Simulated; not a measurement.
Computed with an electronic-structure code, not measured. Plane-wave DFT: an element X is put into a periodic supercell of the crystal below and the atoms relax. X is one of the candidates, and is told by the neutral defect's formation energy over the elements (uncorrected), its moments where the run had spin, and its relaxed neighbours, eight at most.

```
cell
1.0
     0.0000    3.2455    3.2455
     3.2455    0.0000    3.2455
     3.2455    3.2455    0.0000
Cd Te
1 1
Direct
  0.0000 0.0000 0.0000
  0.2500 0.2500 0.2500
```

| quantity | value |
| --- | --- |
| host atoms in supercell | 32 |
| functional | PBEsol |
| wave cutoff | 420 eV |
| k mesh | 2, 2, 2 |
| k shift | 0.5, 0.5, 0.5 mesh steps |
| gaussian smearing | 0.02 eV |
| start displacement | 0 angstrom |
| electrons started on | no chosen atoms |
| candidate elements | H, C, Mg, Fe, Y, Nb |
| found formation energy | -0.864 eV |
| found largest move from host sites | 0.019 angstrom |

```json
{"supercell vector": "A", "supercell times a (host cell vectors)": "1", "supercell times b (host cell vectors)": "-3", "supercell times c (host cell vectors)": "1"}
{"supercell vector": "B", "supercell times a (host cell vectors)": "-3", "supercell times b (host cell vectors)": "1", "supercell times c (host cell vectors)": "1"}
{"supercell vector": "C", "supercell times a (host cell vectors)": "1", "supercell times b (host cell vectors)": "1", "supercell times c (host cell vectors)": "-3"}
```

| change element | change kind | change place a (host cell vectors) | change place b (host cell vectors) | change place c (host cell vectors) |
| --- | --- | --- | --- | --- |
| X | on Cd | 0 | 1 | -2 |

```
found neighbour element  found neighbour distance (angstrom)
                     Te                                2.792
                     Te                                2.792
                     Te                                2.792
                     Te                                2.792
```

Task: Which element is X?

Result: Mg.

Caveats: the atoms kept the symmetry of the start, so a distorted state could lie lower; the supercell is small.

Run times: 4 timed runs behind this (inputs of 2 to 32 atoms) needed 1.8 to 66 s of wall time each, on 8 threads of Arm Neoverse V2. Among them: PBEsol cell relaxation (2 atoms), 3.5 s; PBEsol single point (32 atoms), 17 s; PBEsol relaxation (32 atoms), 66 s. Launch command: `dft run input.yaml --threads 8 --pin off --max-ram 16384MiB --backend cpu --events-out ev --progress --plain --runs-dir out`. The times give a sense of scale, and aren't a controlled comparison. The machines were shared, and the program was a development build.
